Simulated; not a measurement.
What DFT gives for RbScS₂

```xyz
4
Lattice="1.9184 1.1076 7.5657 -1.9184 1.1076 7.5657 0.0000 -2.2152 7.5657" Properties=species:S:1:pos:R:3 pbc="T T T"
Rb    0.0000    0.0000    0.0000
Sc    0.0000    0.0000   11.3485
S     0.0000    0.0000    5.1774
S     0.0000    0.0000   17.5196
```

Level: r2SCAN, no spin polarisation; 500 eV; 8×8×8 Γ-centred mesh; fermi-dirac occupations (width 0.1 eV); the program, fixed geometry.

**Question.** Is the cell too large or too small?

**Answer.** The pressure is 0.5 GPa (compression positive), so with the atoms held at these fractions the cell is close to zero pressure.

**Question.** What is the band gap?

**Answer.** The gap is 2.11 eV, indirect (the least direct gap found is 2.86 eV).

**Question.** What is the character of the valence top and the conduction bottom?

**Answer.** Within 0.7 eV of the edges, the states project mainly on S p (93 %) below the gap and on Sc d (81 %) above it.

**Question.** Give the Bader charges.

**Answer.** Bader charges in e: Rb +0.79, Sc +1.90, S -1.35. In the mean Sc gives up most and S takes most.

Origin: a database entry at a rescaled volume.

Timing: the run behind this (4 atoms in its input) took 46 s of wall time on one thread (processor not recorded). The program was a development build.
